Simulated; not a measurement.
This is a relaxation of cell and atoms with the program on SrHfO3 (Pm-3m) from a database of computed structures; the level of theory is PBEsol. The starting cell comes from a relaxation with PBE.

The input:
```yaml
crystal:
  lattice:
    - [4.1500814924, 0.0, 0.0]
    - [0.0, 4.1500814924, 0.0]
    - [0.0, 0.0, 4.1500814924]
  atoms:
    - { symbol: Sr, position: [0.5, 0.5, 0.5] }
    - { symbol: Hf, position: [0.0, 0.0, 0.0] }
    - { symbol: O, position: [0.0, 0.5, 0.0] }
    - { symbol: O, position: [0.0, 0.0, 0.5] }
    - { symbol: O, position: [0.5, 0.0, 0.0] }
kpoints:
  mp_grid: { grid: [6, 6, 6] }
hamiltonian:
  xc: pbesol
scf:
  occupations: { method: fermi_dirac, width: 0.02 }
relax:
  f_tol: 0.005
  cell: {}
output:
  write_density: true
  write_potential: true
  elf: true
  volumetric_format: npy
```

Command: `dft run input.yaml --threads 2 --pin off --max-ram 29491MiB --backend cpu --events-out ev --progress --plain --runs-dir out`. Wall time 7.9 s on 2 threads of AMD EPYC 7R13 Processor (Zen 3), on a shared host, load about 0.8 per core; peak host memory 0.54 GiB.

Main lines of the log:
```
Functional definition: PBEsol
Crystal: 5 atoms, lattice volume = 71.478 Å³
Basis set: ecut = 420 eV, 1365 PW (Γ)
Bands: 33, of which v1, the nominal top of the filled ones, is band 27 counted from 1 (26 counted from 0)
Symmetry: 48 space group operations
Space group: Pm-3m (ITA 221)
k-points: 20 of 216
preconditioner: auto → Resta (q_TF=auto, 2.604 Å⁻¹)  ε∞=4.4  [insulator: Δε(μ)=3.394 eV  σ=0.020 eV  ℏωp=31.1 eV]
SCF 1 converged in 7 iterations: F = -20781.944394 eV  dr2 = 3.07e-8
relax step 1: F+E_penalty+E_count = -20781.94439353 eV  P = -5.139 GPa  Ω = 71.478 Å³
SCF 2 converged in 6 iterations: F = -20781.985011 eV  dr2 = 4.64e-7
relax step 2: F+E_penalty+E_count = -20781.98501051 eV  P = +2.376 GPa  Ω = 68.380 Å³
SCF 3 converged in 6 iterations: F = -20781.988156 eV  dr2 = 4.23e-8
relax step 3: F+E_penalty+E_count = -20781.98815614 eV  P = -0.108 GPa  Ω = 69.330 Å³
SCF 4 converged in 4 iterations: F = -20781.988323 eV  dr2 = 5.49e-9
relax step 4: F+E_penalty+E_count = -20781.98832335 eV  P = -0.002 GPa  Ω = 69.288 Å³
SCF 5 converged in 6 iterations: F = -20781.981633 eV  dr2 = 4.83e-11
relax step 5: F+E_penalty+E_count = -20781.98163268 eV  P = -0.186 GPa  Ω = 69.288 Å³  (SCF on a basis re-selected at this cell)
SCF 6 converged in 4 iterations: F = -20781.981939 eV  dr2 = 1.66e-8
relax step 6: F+E_penalty+E_count = -20781.98193900 eV  P = -0.001 GPa  Ω = 69.214 Å³
SCF 7 converged in 6 iterations: F = -20781.981939 eV  dr2 = 2.75e-11
relax step 7: F+E_penalty+E_count = -20781.98193900 eV  P = -0.004 GPa  Ω = 69.214 Å³  (SCF on a basis re-selected at this cell)
Free energy (F): -20781.981939 eV
Fermi energy:    12.785493 eV
--- Stress (GPa, compression-positive) ---
       -0.003857       0.000000       0.000000
        0.000000      -0.003857       0.000000
        0.000000       0.000000      -0.003857
  P = ⅓ Tr σ = -0.0039 GPa (-0.039 kbar)
--- Relaxed structure (5 steps of the walk, 5 accepted, 2 SCFs on fresh bases) ---
  F+E_penalty+E_count = -20781.98193900 eV
  cell:  # Å, volume = 69.2143 Å³
    - [4.105808, 0.000000, 0.000000]
    - [0.000000, 4.105808, 0.000000]
    - [0.000000, 0.000000, 4.105808]
  atoms:
    - { symbol: Sr, position: [0.500000, 0.500000, 0.500000] }
    - { symbol: Hf, position: [0.000000, 0.000000, 0.000000] }
    - { symbol: O, position: [0.000000, 0.500000, 0.000000] }
    - { symbol: O, position: [0.000000, 0.000000, 0.500000] }
    - { symbol: O, position: [0.500000, 0.000000, 0.000000] }
```

Planar averages along the third cell vector, from rho_z.tsv and v_z.tsv (valence density with its augmentation; electrostatic potential energy of an electron, of which only differences have a meaning):
```
z (Å)  ρ (e/Å³)  v_es (eV)
 0.00     2.427       0.32
 0.14     2.253       0.82
 0.27     1.802       2.24
 0.41     1.250       4.34
 0.55     0.772       6.96
 0.68     0.450       9.46
 0.82     0.273      10.87
 0.96     0.196      11.54
 1.09     0.184      11.66
 1.23     0.220      11.13
 1.37     0.299       9.65
 1.51     0.414       6.86
 1.64     0.550       3.44
 1.78     0.676       0.20
 1.92     0.758      -2.14
 2.05     0.785      -2.99
 2.19     0.758      -2.14
 2.33     0.676       0.20
 2.46     0.550       3.44
 2.60     0.414       6.86
 2.74     0.299       9.65
 2.87     0.220      11.13
 3.01     0.184      11.66
 3.15     0.196      11.54
 3.28     0.273      10.87
 3.42     0.450       9.46
 3.56     0.772       6.96
 3.70     1.250       4.34
 3.83     1.802       2.24
 3.97     2.253       0.82
```

In 5 steps the volume changed by -3.2 %; between the first SCF and the last, each on a basis chosen for its cell, the energy fell by 7.5 meV an atom. Final cell: it is cubic, Pm-3m (No. 221); a = 4.106 Å in the conventional setting, 13.84 Å³ an atom. Sr is surrounded by 12 O at 2.90 Å; Hf is surrounded by 6 O at 2.05 Å; O is surrounded by 2 Hf at 2.05 Å and 4 Sr at 2.90 Å.

Spin-unpolarised throughout; all numbers are computed.
